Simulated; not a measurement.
# An input for Be₂B

```yaml
crystal:
  lattice:
    - [0.0, 2.335, 2.335]
    - [2.335, 0.0, 2.335]
    - [2.335, 2.335, 0.0]
  atoms:
    - { symbol: Be, position: [0.25, 0.25, 0.25] }
    - { symbol: Be, position: [0.75, 0.75, 0.75] }
    - { symbol: B, position: [0.0, 0.0, 0.0] }
kpoints:
  mp_grid: { grid: [10, 10, 10] }
scf:
  occupations: { method: fermi_dirac, width: 0.3 }
  n_extra_bands: 0
  max_iter: 75
hamiltonian:
  xc: pbe
  pseudopotentials: { kind: paw }
output:
  forces: true
  stress: true
  populations: true
  efg:
    quadrupole_moments_barn: { Be: 0.05288, B: 0.04059 }
    contact_densities: true
```

```sh
dft run input.yaml --threads 1 --pin off --max-ram 2560MiB --backend cpu --events-out ev --progress --plain --runs-dir out
```

**Question.** What happens when this input is run?

**Answer.** The program refused the input. The input holds no extra empty bands under a smearing of 0.3 eV. The program says:

```
Error: inconsistent input (scf.n_extra_bands, scf.occupations.method): n_bands = 4 leaves no empty band above the 4 bands per channel that the deck's 7 electrons occupy, and the occupations search for the Fermi level (a smearing at a finite width, or tetrahedra): a level found among occupied bands alone can fill a metal as an insulator; raise scf.n_extra_bands until at least 5 bands are solved (omitted, it auto-derives to 9) (see scf.n_extra_bands in the input reference)
```

Against a sound input the change was `scf.n_extra_bands`: not typed → 0; `scf.occupations`: {method: fermi_dirac, width: 0.05} → {method: fermi_dirac, width: 0.3}; `scf.max_iter`: not typed → 75.
